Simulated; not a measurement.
**H7ClO3: a single-point run**

Aim: the field gradients at the nuclei of H7ClO3, from a sound single-point run.

Program: an electronic-structure code. Level of theory: DFT, PBE, plane-wave PAW, default files, scalar-relativistic. These are calculated values, not measurements.

## (1) Starting point

It takes space group P1 (No. 1, triclinic). Conventional cell: a = 6.137 Å, b = 6.643 Å, c = 6.722 Å, α = 105.13°, β = 110.88°, γ = 109.90°. Around H (site symmetry 1) lie 1 O at 1.00 Å. Around H (site symmetry 1) lie 1 O at 0.99 Å. Around H (site symmetry 1) lie 1 O at 0.98 Å. H (site symmetry 1) has 2 O at 1.19 to 1.23 Å as nearest neighbours. H (site symmetry 1) is surrounded by 1 O at 1.03 Å. Around H (site symmetry 1) lie 1 O at 1.02 Å. Only part of the 22 independent sites is listed.

Coordinates:

```xyz
22
Lattice="6.1366 0.0000 0.0000 -2.2608 6.2465 0.0000 -2.3955 -2.7332 5.6546" Properties=species:S:1:pos:R:3 pbc="T T T"
H     1.7990   -0.4155    1.3015
H     1.7982    0.4286    2.6312
H     4.9548    1.0540    0.4645
H    -0.1475    2.5859    0.5007
H    -1.4010    2.0059    1.7751
H     1.1793    2.0284    4.4573
H     0.2018    1.7888    3.2077
H    -1.9452    3.0894    3.7107
H     3.1790    2.0516    3.0805
H     1.2544    3.6709    3.2402
H    -1.4247   -1.4440    3.2615
H     3.1082   -0.8916    2.6106
H    -0.8700    0.1190    5.5399
H    -1.9361    1.1364    4.9190
Cl    0.3959   -1.3268    4.4935
Cl    3.8446    4.8775    0.6611
O     2.4086   -0.0061    1.9833
O    -0.7718    1.7324    1.0432
O     1.1104    2.0765    3.4288
O    -2.0201    2.1453    3.3400
O     3.7240   -1.5800    3.2739
O     0.6994    3.3773    0.0925
```

## (2) The run

input.yaml

```yaml
crystal:
  lattice:
    - [6.136615, 0.0, 0.0]
    - [-2.260843, 6.246483, 0.0]
    - [-2.395523, -2.733157, 5.654636]
  atoms:
    - { symbol: H, position: [0.395603, 0.03419, 0.230158] }
    - { symbol: H, position: [0.574954, 0.272218, 0.465314] }
    - { symbol: H, position: [0.914899, 0.204683, 0.082153] }
    - { symbol: H, position: [0.177315, 0.452716, 0.088549] }
    - { symbol: H, position: [0.063165, 0.458491, 0.313928] }
    - { symbol: H, position: [0.746576, 0.669625, 0.788252] }
    - { symbol: H, position: [0.451273, 0.534573, 0.567274] }
    - { symbol: H, position: [0.227181, 0.781713, 0.656215] }
    - { symbol: H, position: [0.939528, 0.56681, 0.54477] }
    - { symbol: H, position: [0.736972, 0.838401, 0.573014] }
    - { symbol: H, position: [0.000801, 0.021207, 0.576789] }
    - { symbol: H, position: [0.708554, 0.059274, 0.461679] }
    - { symbol: H, position: [0.405625, 0.447733, 0.979713] }
    - { symbol: H, position: [0.23133, 0.562544, 0.869899] }
    - { symbol: Cl, position: [0.424567, 0.135299, 0.794658] }
    - { symbol: Cl, position: [0.978662, 0.831997, 0.116921] }
    - { symbol: O, position: [0.585582, 0.152491, 0.35073] }
    - { symbol: O, position: [0.078158, 0.358061, 0.184485] }
    - { symbol: O, position: [0.637881, 0.597748, 0.606375] }
    - { symbol: O, position: [0.123132, 0.601884, 0.590658] }
    - { symbol: O, position: [0.833003, 0.000396, 0.578983] }
    - { symbol: O, position: [0.322191, 0.547827, 0.016351] }
kpoints:
  mp_grid: { grid: [5, 4, 4] }
scf:
  occupations: { method: methfessel_paxton, width: 2.0 }
  max_iter: 50
hamiltonian:
  xc: pbe
  pseudopotentials: { kind: paw }
output:
  forces: true
  stress: true
  populations: true
  efg:
    quadrupole_moments_barn: { H: 0.00285783, Cl: -0.08112, O: -0.02558 }
    contact_densities: true
```

The run is started by

```bash
$ dft run input.yaml --threads 1 --pin off --max-ram 2560MiB --backend cpu --events-out ev --progress --plain --runs-dir out
```

**Question.** How will this run end, and is anything wrong with its input?

This run ends as converged. Convergence says nothing about whether the input makes sense.

Look at the input: scf.occupations.method is methfessel_paxton; scf.occupations.width is 2.0. Occupations are smeared over electronvolts, wider than many features of the bands.

Run again and compare: set scf.occupations.method to fermi_dirac and scf.occupations.width to 0.02.

Timing: of two timed runs behind this (inputs of 22 atoms), the shorter took 56 s of wall time and the longer 1.9 min, on one thread of Arm Neoverse V2. The hosts were shared with other jobs. The program was a development build.
